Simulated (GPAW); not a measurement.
# NbB2 in GPAW: the effect of strain uniaxial z

The system is NbB2.

```
Nb B
1.0
     3.08600    0.00000    0.00000
    -1.54300    2.67255    0.00000
     0.00000    0.00000    3.17376
Nb B
1 2
Direct
  0.00000 0.00000 0.00000
  0.66667 0.33333 0.50000
  0.33333 0.66667 0.50000
```

Alike in all runs:

* Program: GPAW 26.7.0
* Task: single point
* Functional: PBEsol
* Potentials or basis: PAW data sets generated in the run's folder for this functional
* Cutoff: 800 eV
* Basis: pw
* k mesh: 8 × 8 × 7
* Occupations: fermi-dirac, width 0.05 eV
* Spin: no spin polarisation
* Maxiter: 150

Task: One run gave: pressure -3.4 GPa. Which strain uniaxial z did it use?
A. -0.02
B. 0.04
C. -0.01
D. 0.01
E. 0

Result: D.

| strain uniaxial z | pressure (GPa) |
| --- | --- |
| -0.04 | 12.2 |
| -0.02 | 5.4 |
| -0.01 | 2.3 |
| 0 | -0.7 |
| 0.01 | -3.4 |
| 0.02 | -6.0 |
| 0.04 | -10.7 |

Caveats: the density grid can change from cell to cell, which puts small steps into energies and stress.

Runs at the PBE level aren't shown here.

Cost: 6 timed runs behind this (PBEsol single point; inputs of 3 atoms) took 28 to 30 s of wall time each (median 29 s), on one thread of Arm Neoverse V1. The hosts were shared, so the times are rough.
